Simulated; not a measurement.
# TiRh: equation of state with r2SCAN

The system is TiRh.

```
Rh Ti
1.0
     3.11520    0.00000    0.00000
     0.00000    3.11520    0.00000
     0.00000    0.00000    3.11520
Rh Ti
1 1
Direct
  0.00000 0.00000 0.00000
  0.50000 0.50000 0.50000
```

The cell comes from a database or a generator and needn't be the stable form of this composition.

| Property | Result |
| --- | --- |
| Program | unnamed code |
| Task | equation of state |
| Functional | r2SCAN |
| Potentials or basis | built-in PAW |
| Cutoff | 500 eV |
| Density cutoff | 2000 eV |
| k mesh | 9 × 9 × 9 |
| Occupations | fermi-dirac, width 0.05 eV |
| Spin | no spin polarisation |

```json
{
  "Equilibrium volume": "14.77 Å³/atom",
  "Bulk modulus": "203 GPa",
  "Pressure derivative of the bulk modulus": "4.4"
}
```

Energy against volume, from the lowest point:
```csv
volume (Å³/atom),energy (meV/atom)
14.209,14.26
14.511,2.82
14.813,0.00
15.116,4.91
15.418,16.74
15.720,34.75
16.023,58.31
```

All runs of the series together: 13 s on 2 threads of Arm Neoverse V1, with other jobs on the host.

Caveat: the PAW data sets were made with another functional, which shifts forces and pressure a little.
